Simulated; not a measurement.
# LaCoO3 (C2/c): equation of state

An exercise on one series of results from a longer session: the logs are not shown, and one member is left open.

Computed with an electronic-structure code (DFT PBE+U (U_eff = 3.3 eV on Co 3d), scalar-relativistic, plane waves, PAW, unless a step's input says otherwise).

5 further runs of the same task are left out: 5 that didn't finish.

## The structure to begin with

Symmetry: C2/c, No. 15, monoclinic system. Conventional cell: a = 9.271 Å, b = 5.490 Å, c = 5.390 Å, α = 90.00°, β = 124.08°, γ = 90.00°. La (site symmetry 2) has 9 O at 2.40 to 2.73 Å as nearest neighbours. Co (site symmetry -1) has 6 O at 1.95 Å as nearest neighbours. Around O (site symmetry 1) lie 2 Co at 1.95 Å and 3 La at 2.41 to 2.73 Å. O (site symmetry 2) has 2 Co at 1.95 Å and 3 La at 2.40 to 2.72 Å as nearest neighbours.

Cell or atoms stand a little off a more symmetric structure (R-3c at a tolerance of 0.3 Å), so results at this geometry aren't those of that ideal crystal.

Structure file:

```cif
data_structure
_symmetry_space_group_name_H-M 'C2/c'
_symmetry_Int_Tables_number 15
_cell_length_a 9.2713
_cell_length_b 5.4902
_cell_length_c 5.3896
_cell_angle_alpha 90.000
_cell_angle_beta 124.079
_cell_angle_gamma 90.000
_cell_volume 227.22
loop_
_atom_site_label
_atom_site_type_symbol
_atom_site_symmetry_multiplicity
_atom_site_Wyckoff_symbol
_atom_site_fract_x
_atom_site_fract_y
_atom_site_fract_z
_atom_site_occupancy
La1 La 4 e 0.50000 0.25039 0.25000 1
Co1 Co 4 d 0.25000 0.75000 0.00000 1
O1 O 8 f 0.28162 0.52893 0.31044 1
O2 O 4 e 0.50000 0.18761 0.75000 1
```

An earlier run at PBE+U (U_eff = 3.3 eV on Co 3d) left this cell at 11.361 Å³/atom and 0.10 GPa (4×4×4 mesh).

Volume factors to run: 0.980, 1.020, 0.960, 1.040, 1.070, 1.100, 0.945.

Set-up of the first run:

input.yaml reads:

```yaml
crystal:
  lattice:
    - [2.7245728967, 1.5730328953, 4.3314163711]
    - [-2.7225143355, 1.57662732, 4.3288319799]
    - [0.0041421437, -3.1460802368, 4.3288319799]
  atoms:
    - { symbol: La, position: [0.75, 0.7503888239, 0.7496111761] }
    - { symbol: La, position: [0.25, 0.2496111761, 0.2503888239] }
    - { symbol: Co, position: [0.0, 0.0, 0.0], spin: 0.05 }
    - { symbol: Co, position: [0.5, 0.5, 0.5], spin: 0.05 }
    - { symbol: O, position: [0.6895628703, 0.8105523464, 0.2526894154] }
    - { symbol: O, position: [0.8104371297, 0.2473105846, 0.6894476536] }
    - { symbol: O, position: [0.25, 0.6876069523, 0.8123930477] }
    - { symbol: O, position: [0.3104371297, 0.1894476536, 0.7473105846] }
    - { symbol: O, position: [0.1895628703, 0.7526894154, 0.3105523464] }
    - { symbol: O, position: [0.75, 0.3123930477, 0.1876069523] }
basis:
  ecutwfc: 420
  ecutrho_ratio: 4
kpoints:
  mp_grid: { grid: [4, 4, 4] }
hamiltonian:
  xc: pbe
  hubbard:
    sites:
      - { species: Co, l: d, u_eff: 3.3, starting_ns: start.occupation_matrices }
    ns_hold: { iters: 6 }
scf:
  occupations: { method: gaussian, width: 0.05 }
  lower_state_search: "off"
output:
  forces: true
  stress: true
  eigenvalues: true
  populations: true
magnetization:
  spin_polarized: true
relax:
  f_tol: 0.01
  max_steps: 40
  cell: { stress_tol: 0.1, fix: [volume] }
```

The open shells start from the occupation matrices of the run at the neighbouring geometry (file start.occupation_matrices).

Command:

```
$ dft run input.yaml --threads 4 --pin off --max-ram 8192MiB --backend cpu --events-out ev --progress --plain --runs-dir out
```

Among the steps run: At 0.980 of the relaxed volume; Scaling the volume by 1.020; Scaling the volume by 0.960; At 1.040 of the relaxed volume; At 1.070 of the relaxed volume; Scaling the volume by 1.100; At 0.945 of the relaxed volume.

One table of the session follows, with a row left open; its other results are not shown here.

| volume (Å³/atom) | energy (meV/atom) | pressure (GPa) | gap (eV) |
| --- | --- | --- | --- |
| 10.736 | 20.49 | 10.98 | 0.94 |
| 10.907 | 10.51 | 7.67 | 0.96 |
| 11.134 | 2.56 | 3.66 | 0.98 |
| 11.361 | 0.00 | 0.10 | 1.01 |
| 11.588 | 2.12 | -3.11 | 1.05 |
| 11.816 | ? | ? | ? |
| 12.156 | 25.29 | -9.65 | 1.07 |
| 12.497 | 49.31 | -12.78 | 1.08 |

Q: Estimate the row for volume (Å³/atom) = 11.816 from the others.

Worked estimate for «energy (meV/atom)». A straight line through the neighbours (11.588, 2.12) and (12.156, 25.29) gives 2.12 + (25.29 − 2.12) × (11.816 − 11.588) / (12.156 − 11.588) = 11.42; a parabola fitted to 4 rows on both sides gives 8.81.

The run gave: energy (meV/atom): 8.67; pressure (GPa): -5.95; gap (eV): 1.06. In «energy (meV/atom)» the line misses by +2.75 and the parabola by +0.14.

volume (Å³/atom), energy (meV/atom) and a bar:
```
    10.74       20.5 ############
    10.91       10.5 ######
    11.13        2.6 ##
    11.36        0.0 
    11.59        2.1 #
    11.82        8.7 #####
    12.16       25.3 ###############
    12.50       49.3 ##############################
```

To keep in mind: Warnings in the runs' records: seeded moment not kept, stability check not made.

Timing: 8 of the runs behind this (inputs of 10 atoms) needed 45 s to 1.7 min of wall time each (median 71 s), on 4 threads of Arm Neoverse V1. The hosts were shared, and the program was a development build.
